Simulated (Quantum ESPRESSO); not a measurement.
# SiO2 (Cristobalite) (P4_12_12) in Quantum ESPRESSO: band structure with r2SCAN

Aim: the band structure of SiO2 (Cristobalite) with r2SCAN.

Everything below comes from runs of Quantum ESPRESSO 7.5. Logs are shortened: lines on timing, memory, paths and dates and some standing lists are left out, and cuts for length are marked.

### 1 The structure

Symmetry: P4_12_12, No. 92, tetragonal system. Conventional cell: a = 4.982 Å, b = 4.982 Å, c = 6.963 Å, α = 90.00°, β = 90.00°, γ = 90.00°. Around Si (site symmetry 2) lie 4 O at 1.60 to 1.61 Å. O (site symmetry 1) has 2 Si at 1.60 to 1.61 Å as nearest neighbours.

### 2 Band structure, r2SCAN

pw.in

```
&CONTROL
  calculation = 'scf'
  prefix = 'pwscf'
  outdir = './tmp'
  pseudo_dir = './pseudo'
  tprnfor = .true.
  tstress = .true.
  disk_io = 'low'
/
&SYSTEM
  ibrav = 0
  celldm(1) = 8
  nat = 12
  ntyp = 2
  ecutwfc = 88
  nbnd = 43
  input_dft = 'r2scan'
  occupations = 'smearing'
  smearing = 'fd'
  degauss = 0.00367493
  nosym = .true.
/
&ELECTRONS
  conv_thr = 1d-08
  electron_maxstep = 120
  mixing_beta = 0.5
/
ATOMIC_SPECIES
Si    28.0850 Si_ONCV_PBE-1.2.upf
O     15.9990 O_ONCV_PBE-1.2.upf
CELL_PARAMETERS alat
  1.1768269441107   0.0000000000000   0.0000000000000
  0.0000000000000   1.1768269441107   0.0000000000000
  0.0000000000000   0.0000000000000   1.6447703757212
ATOMIC_POSITIONS crystal
Si     0.7989700000    0.2010300000    0.7500000000
Si     0.7010300000    0.7010300000    0.5000000000
Si     0.2010300000    0.7989700000    0.2500000000
Si     0.2989700000    0.2989700000    0.0000000000
O      0.1034700000    0.2398900000    0.8218700000
O      0.2601100000    0.6034700000    0.0718700000
O      0.8965300000    0.7601100000    0.3218700000
O      0.7398900000    0.3965300000    0.5718700000
O      0.6034700000    0.2601100000    0.9281300000
O      0.7601100000    0.8965300000    0.6781300000
O      0.3965300000    0.7398900000    0.4281300000
O      0.2398900000    0.1034700000    0.1781300000
K_POINTS automatic
5 5 3 0 0 0
```

bands.in

```
&CONTROL
  calculation = 'bands'
  prefix = 'pwscf'
  outdir = './tmp'
  pseudo_dir = './pseudo'
  disk_io = 'low'
  verbosity = 'high'
/
&SYSTEM
  ibrav = 0
  celldm(1) = 8
  nat = 12
  ntyp = 2
  ecutwfc = 88
  nbnd = 43
  input_dft = 'r2scan'
  occupations = 'smearing'
  smearing = 'fd'
  degauss = 0.00367493
  nosym = .true.
/
&ELECTRONS
  conv_thr = 1d-08
  electron_maxstep = 120
  mixing_beta = 0.5
  diago_full_acc = .true.
  startingwfc = 'random'
/
ATOMIC_SPECIES
Si    28.0850 Si_ONCV_PBE-1.2.upf
O     15.9990 O_ONCV_PBE-1.2.upf
CELL_PARAMETERS alat
  1.1768269441107   0.0000000000000   0.0000000000000
  0.0000000000000   1.1768269441107   0.0000000000000
  0.0000000000000   0.0000000000000   1.6447703757212
ATOMIC_POSITIONS crystal
Si     0.7989700000    0.2010300000    0.7500000000
Si     0.7010300000    0.7010300000    0.5000000000
Si     0.2010300000    0.7989700000    0.2500000000
Si     0.2989700000    0.2989700000    0.0000000000
O      0.1034700000    0.2398900000    0.8218700000
O      0.2601100000    0.6034700000    0.0718700000
O      0.8965300000    0.7601100000    0.3218700000
O      0.7398900000    0.3965300000    0.5718700000
O      0.6034700000    0.2601100000    0.9281300000
O      0.7601100000    0.8965300000    0.6781300000
O      0.3965300000    0.7398900000    0.4281300000
O      0.2398900000    0.1034700000    0.1781300000
K_POINTS crystal
60
 0.0000000000  0.0000000000  0.0000000000 1
 0.0000000000  0.0833333333  0.0000000000 1
 0.0000000000  0.1666666667  0.0000000000 1
 0.0000000000  0.2500000000  0.0000000000 1
 0.0000000000  0.3333333333  0.0000000000 1
 0.0000000000  0.4166666667  0.0000000000 1
 0.0000000000  0.5000000000  0.0000000000 1
 0.0833333333  0.5000000000  0.0000000000 1
 0.1666666667  0.5000000000  0.0000000000 1
 0.2500000000  0.5000000000  0.0000000000 1
 0.3333333333  0.5000000000  0.0000000000 1
 0.4166666667  0.5000000000  0.0000000000 1
 0.5000000000  0.5000000000  0.0000000000 1
 0.4444444444  0.4444444444  0.0000000000 1
 0.3888888889  0.3888888889  0.0000000000 1
 0.3333333333  0.3333333333  0.0000000000 1
 0.2777777778  0.2777777778  0.0000000000 1
 0.2222222222  0.2222222222  0.0000000000 1
 0.1666666667  0.1666666667  0.0000000000 1
 0.1111111111  0.1111111111  0.0000000000 1
 0.0555555556  0.0555555556  0.0000000000 1
 0.0000000000  0.0000000000  0.0000000000 1
 0.0000000000  0.0000000000  0.1250000000 1
 0.0000000000  0.0000000000  0.2500000000 1
 0.0000000000  0.0000000000  0.3750000000 1
 0.0000000000  0.0000000000  0.5000000000 1
 0.0000000000  0.0833333333  0.5000000000 1
 0.0000000000  0.1666666667  0.5000000000 1
 0.0000000000  0.2500000000  0.5000000000 1
 0.0000000000  0.3333333333  0.5000000000 1
 0.0000000000  0.4166666667  0.5000000000 1
 0.0000000000  0.5000000000  0.5000000000 1
 0.0714285714  0.5000000000  0.5000000000 1
 0.1428571429  0.5000000000  0.5000000000 1
 0.2142857143  0.5000000000  0.5000000000 1
 0.2857142857  0.5000000000  0.5000000000 1
 0.3571428571  0.5000000000  0.5000000000 1
 0.4285714286  0.5000000000  0.5000000000 1
 0.5000000000  0.5000000000  0.5000000000 1
 0.4500000000  0.4500000000  0.5000000000 1
 0.4000000000  0.4000000000  0.5000000000 1
 0.3500000000  0.3500000000  0.5000000000 1
 0.3000000000  0.3000000000  0.5000000000 1
 0.2500000000  0.2500000000  0.5000000000 1
 0.2000000000  0.2000000000  0.5000000000 1
 0.1500000000  0.1500000000  0.5000000000 1
 0.1000000000  0.1000000000  0.5000000000 1
 0.0500000000  0.0500000000  0.5000000000 1
 0.0000000000  0.0000000000  0.5000000000 1
 0.0000000000  0.5000000000  0.0000000000 1
 0.0000000000  0.5000000000  0.1250000000 1
 0.0000000000  0.5000000000  0.2500000000 1
 0.0000000000  0.5000000000  0.3750000000 1
 0.0000000000  0.5000000000  0.5000000000 1
 0.5000000000  0.5000000000  0.0000000000 1
 0.5000000000  0.5000000000  0.1000000000 1
 0.5000000000  0.5000000000  0.2000000000 1
 0.5000000000  0.5000000000  0.3000000000 1
 0.5000000000  0.5000000000  0.4000000000 1
 0.5000000000  0.5000000000  0.5000000000 1
```

Potentials or basis: SG15 PBE 1.2.

The run is started by

```bash
> OMP_NUM_THREADS=1 mpirun -n 2 pw.x -nk 2 -in pw.in > pw.out
> OMP_NUM_THREADS=1 mpirun -n 2 pw.x -nk 2 -in bands.in > bands.out
```

pw.out:

```text
This program is part of the open-source Quantum ESPRESSO suite
     for quantum simulation of materials; please cite
         "P. Giannozzi et al., J. Phys.:Condens. Matter 21 395502 (2009);
         "P. Giannozzi et al., J. Phys.:Condens. Matter 29 465901 (2017);
         "P. Giannozzi et al., J. Chem. Phys. 152 154105 (2020);
     in publications or presentations arising from this work. More details at

     IMPORTANT: XC functional enforced from input :
     Exchange-correlation= R2SCAN
                           (   0   0   0   0   0 497 498)
     Any further DFT definition will be discarded
     Please, verify this is what you really want

     K-points division:     npool     =       2
     Subspace diagonalization in iterative solution of the eigenvalue problem:
     a serial algorithm will be used

     G-vector sticks info
     --------------------
     sticks:   dense  smooth     PW     G-vecs:    dense   smooth      PW
     Sum        2477    2477    673               130035   130035   18521

     Using Slab Decomposition

     bravais-lattice index     =            0
     lattice parameter (alat)  =       8.0000  a.u.
     unit-cell volume          =    1166.2736 (a.u.)^3
     number of atoms/cell      =           12
     number of atomic types    =            2
     number of electrons       =        64.00
     number of Kohn-Sham states=           43
     kinetic-energy cutoff     =      88.0000  Ry
     charge density cutoff     =     352.0000  Ry
     scf convergence threshold =      1.0E-08
     mixing beta               =       0.5000
     number of iterations used =            8  plain     mixing
     Exchange-correlation= R2SCAN
                           (   0   0   0   0   0 497 498)

     celldm(1)=   8.000000  celldm(2)=   0.000000  celldm(3)=   0.000000
     celldm(4)=   0.000000  celldm(5)=   0.000000  celldm(6)=   0.000000

     crystal axes: (cart. coord. in units of alat)
               a(1) = (   1.176827   0.000000   0.000000 )
               a(2) = (   0.000000   1.176827   0.000000 )
               a(3) = (   0.000000   0.000000   1.644770 )

     reciprocal axes: (cart. coord. in units 2 pi/alat)
               b(1) = (  0.849743  0.000000  0.000000 )
               b(2) = (  0.000000  0.849743  0.000000 )
               b(3) = (  0.000000  0.000000  0.607988 )

     PseudoPot. # 1 for Si read from file:
     Si_ONCV_PBE-1.2.upf
     Pseudo is Norm-conserving, Zval =  4.0
     Generated using ONCVPSP code by D. R. Hamann
     Using radial grid of  602 points,  4 beta functions with:
                l(1) =   0
                l(2) =   0
                l(3) =   1
                l(4) =   1

     PseudoPot. # 2 for O  read from file:
     O_ONCV_PBE-1.2.upf
     Pseudo is Norm-conserving, Zval =  6.0
     Generated using ONCVPSP code by D. R. Hamann
     Using radial grid of  602 points,  4 beta functions with:
                l(1) =   0
                l(2) =   0
                l(3) =   1
                l(4) =   1

     atomic species   valence    mass     pseudopotential
     Si                4.00    28.08500     Si( 1.00)
     O                 6.00    15.99900     O ( 1.00)

     No symmetry found

   Cartesian axes

     site n.     atom                  positions (alat units)
         1        Si     tau(   1) = (   0.9402494   0.2365775   1.2335778  )
         2        Si     tau(   2) = (   0.8249910   0.8249910   0.8223852  )
         3        Si     tau(   3) = (   0.2365775   0.9402494   0.4111926  )
         4        Si     tau(   4) = (   0.3518360   0.3518360   0.0000000  )
         5        O      tau(   5) = (   0.1217663   0.2823090   1.3517874  )
         6        O      tau(   6) = (   0.3061045   0.7101798   0.1182096  )
         7        O      tau(   7) = (   1.0550607   0.8945179   0.5294022  )
         8        O      tau(   8) = (   0.8707225   0.4666472   0.9405948  )
         9        O      tau(   9) = (   0.7101798   0.3061045   1.5265607  )
        10        O      tau(  10) = (   0.8945179   1.0550607   1.1153681  )
        11        O      tau(  11) = (   0.4666472   0.8707225   0.7041755  )
        12        O      tau(  12) = (   0.2823090   0.1217663   0.2929829  )

     number of k points=    38  Fermi-Dirac smearing, width (Ry)=  0.0037
                       cart. coord. in units 2pi/alat
        k(    1) = (   0.0000000   0.0000000   0.0000000), wk =   0.0266667
        k(    2) = (   0.0000000   0.0000000   0.2026625), wk =   0.0533333
        k(    3) = (   0.0000000   0.1699485   0.0000000), wk =   0.0533333
        k(    4) = (   0.0000000   0.1699485   0.2026625), wk =   0.0533333
        k(    5) = (   0.0000000   0.1699485  -0.2026625), wk =   0.0533333
        k(    6) = (   0.0000000   0.3398970   0.0000000), wk =   0.0533333
[... 30 lines left out ...]
        k(   37) = (   0.3398970  -0.1699485   0.2026625), wk =   0.0533333
        k(   38) = (   0.3398970  -0.1699485  -0.2026625), wk =   0.0533333

     Dense  grid:   130035 G-vectors     FFT dimensions: (  60,  60,  80)

     WARNING: libxc functional with ID  497 depends
      on external parameters: check the user_guide of
      QE if you need to modify them or to check their
      default values.

     WARNING: libxc functional with ID  498 depends
      on external parameters: check the user_guide of
      QE if you need to modify them or to check their
      default values.

     Initial potential from superposition of free atoms

     starting charge      63.8075, renormalised to      64.0000
     Starting wfcs are random

     Self-consistent Calculation

     iteration #  1     ecut=    88.00 Ry     beta= 0.50
     Davidson diagonalization with overlap
     ethr =  1.00E-02,  avg # of iterations = 11.7

     total energy              =    -287.94296427 Ry
     estimated scf accuracy    <     109.67994549 Ry

     iteration #  2     ecut=    88.00 Ry     beta= 0.50
     Davidson diagonalization with overlap
     ethr =  1.00E-02,  avg # of iterations =  1.0
[... 11 lines left out ...]
     iteration #  4     ecut=    88.00 Ry     beta= 0.50
     Davidson diagonalization with overlap
     ethr =  8.65E-04,  avg # of iterations =  1.0

     total energy              =    -288.48594851 Ry
     estimated scf accuracy    <       0.00307676 Ry

     iteration #  5     ecut=    88.00 Ry     beta= 0.50
     Davidson diagonalization with overlap
     c_bands:  2 eigenvalues not converged
     ethr =  4.81E-06,  avg # of iterations = 11.4

     total energy              =    -288.48661674 Ry
     estimated scf accuracy    <       0.00021631 Ry

     iteration #  6     ecut=    88.00 Ry     beta= 0.50
     Davidson diagonalization with overlap
     ethr =  3.38E-07,  avg # of iterations =  2.4

     total energy              =    -288.48663976 Ry
     estimated scf accuracy    <       0.00005238 Ry
[... 26 lines left out ...]
     total energy              =    -288.48664375 Ry
     estimated scf accuracy    <       0.00000005 Ry

     iteration # 11     ecut=    88.00 Ry     beta= 0.50
     Davidson diagonalization with overlap
     ethr =  7.38E-11,  avg # of iterations =  1.1

     End of self-consistent calculation

          k = 0.0000 0.0000 0.0000 ( 16187 PWs)   bands (ev):

   -19.7519 -18.8539 -18.8539 -17.7157 -17.6631 -17.6598 -17.6494 -17.6494
    -8.8273  -6.6852  -6.6852  -5.0237  -4.9023  -4.9023  -4.4154  -4.2534
    -2.1292  -2.1106  -2.1106  -1.5440  -1.4749  -1.1806  -0.9691  -0.9375
    -0.9375  -0.4486  -0.4486  -0.3398   0.2129   0.6061   0.6061   0.8861
     7.1988  10.5765  10.5765  11.0906  11.0906  11.5548  12.0106  12.9085
    12.9085  12.9486  13.2433

          k = 0.0000 0.0000 0.2027 ( 16255 PWs)   bands (ev):
[... 325 lines left out ...]
   -19.3042 -19.1674 -18.4678 -18.2964 -17.7159 -17.7117 -17.6821 -17.6811
    -7.7571  -7.4569  -5.9028  -5.6493  -4.5801  -4.5197  -4.4944  -4.4014
    -2.3424  -2.1858  -1.8115  -1.7944  -1.5543  -1.4547  -1.0838  -0.8752
    -0.8358  -0.7255  -0.3191  -0.1649  -0.1059   0.0941   0.5414   0.6348
     9.3629  10.1860  10.5965  11.0377  11.2424  11.4539  11.8700  12.0593
    12.3209  12.4617  13.1660

     the Fermi energy is     5.2476 ev

!    total energy              =    -288.48664375 Ry
     estimated scf accuracy    <          1.4E-09 Ry
     smearing contrib. (-TS)   =       0.00000000 Ry
     internal energy E=F+TS    =    -288.48664375 Ry

     The total energy is F=E-TS. E is the sum of the following terms:
     one-electron contribution =    -183.50947332 Ry
     hartree contribution      =     122.93685146 Ry
     xc contribution           =     -67.99350969 Ry
     ewald contribution        =    -159.92051220 Ry

     convergence has been achieved in  11 iterations

     Forces acting on atoms (cartesian axes, Ry/au):

     atom    1 type  1   force =     0.00389588   -0.00389597    0.00000002
     atom    2 type  1   force =    -0.00389567   -0.00389584    0.00000008
     atom    3 type  1   force =    -0.00389584    0.00389578    0.00000002
     atom    4 type  1   force =     0.00389596    0.00389580    0.00000009
     atom    5 type  2   force =     0.00008252   -0.00226141   -0.01212282
     atom    6 type  2   force =     0.00226103    0.00008293   -0.01212237
     atom    7 type  2   force =    -0.00008260    0.00226155   -0.01212162
     atom    8 type  2   force =    -0.00226159   -0.00008244   -0.01212189
     atom    9 type  2   force =     0.00008253    0.00226172    0.01212187
     atom   10 type  2   force =     0.00226195   -0.00008195    0.01212244
     atom   11 type  2   force =    -0.00008254   -0.00226204    0.01212208
     atom   12 type  2   force =    -0.00226163    0.00008186    0.01212210

     Total force =     0.036578     Total SCF correction =     0.000003

     Computing stress (Cartesian axis) and pressure

          total   stress  (Ry/bohr**3)                   (kbar)     P=       30.80
   0.00019593  -0.00000000   0.00000000           28.82       -0.00        0.00
  -0.00000000   0.00019593   0.00000000           -0.00       28.82        0.00
   0.00000000   0.00000000   0.00023619            0.00        0.00       34.75

=------------------------------------------------------------------------------=
   JOB DONE.
=------------------------------------------------------------------------------=
```

Run time: 16 min. Hardware: 2 MPI ranks of Intel Xeon 6975P-C (Granite Rapids), shared host; peak memory 0.92 GiB.

Results:

```yaml
Free_energy: -3925.0607 eV
Pressure: 3.1 GPa
Largest_force: 0.317 eV/Å
Band_gap_on_the_k_mesh: 6.31 eV, direct
Band_gap_along_the_path: 6.31 eV, direct
```

Forces in eV/Å, atoms in the order of the input:
```
Si   0.100 -0.100  0.000
Si  -0.100 -0.100  0.000
Si  -0.100  0.100  0.000
Si   0.100  0.100  0.000
O    0.002 -0.058 -0.312
O    0.058  0.002 -0.312
O   -0.002  0.058 -0.312
O   -0.058 -0.002 -0.312
O    0.002  0.058  0.312
O    0.058 -0.002  0.312
O   -0.002 -0.058  0.312
O   -0.058  0.002  0.312
```

Levels at the corners of the path, in eV from the valence-band top:
| point | band 28 | band 29 | band 30 | band 31 | band 32 | band 33 | band 34 | band 35 | band 36 | band 37 |
| --- | --- | --- | --- | --- | --- | --- | --- | --- | --- | --- |
| Γ | -1.23 | -0.67 | -0.28 | -0.28 | 0.00 | 6.31 | 9.69 | 9.69 | 10.20 | 10.20 |
| X | -1.03 | -0.65 | -0.65 | -0.48 | -0.48 | 8.44 | 8.44 | 10.15 | 10.15 | 10.65 |
| M | -1.36 | -0.61 | -0.61 | -0.56 | -0.56 | 9.48 | 9.48 | 9.68 | 9.68 | 10.78 |
| Γ | -1.23 | -0.67 | -0.28 | -0.28 | 0.00 | 6.31 | 9.69 | 9.69 | 10.20 | 10.20 |
| Z | -0.80 | -0.52 | -0.52 | -0.40 | -0.40 | 7.58 | 7.58 | 10.54 | 10.54 | 10.65 |
| R | -1.00 | -0.95 | -0.95 | -0.17 | -0.17 | 8.91 | 8.91 | 9.54 | 9.54 | 10.15 |
| A | -1.38 | -0.64 | -0.64 | -0.64 | -0.64 | 10.01 | 10.01 | 10.01 | 10.01 | 10.66 |
| Z | -0.80 | -0.52 | -0.52 | -0.40 | -0.40 | 7.58 | 7.58 | 10.54 | 10.54 | 10.65 |
| X | -1.03 | -0.65 | -0.65 | -0.48 | -0.48 | 8.44 | 8.44 | 10.15 | 10.15 | 10.65 |
| R | -1.00 | -0.95 | -0.95 | -0.17 | -0.17 | 8.91 | 8.91 | 9.54 | 9.54 | 10.15 |
| M | -1.36 | -0.61 | -0.61 | -0.56 | -0.56 | 9.48 | 9.48 | 9.68 | 9.68 | 10.78 |
| A | -1.38 | -0.64 | -0.64 | -0.64 | -0.64 | 10.01 | 10.01 | 10.01 | 10.01 | 10.66 |

Caveat: the potentials were made for another functional, which shifts forces and pressure; the cell was measured hot, at 340 K.
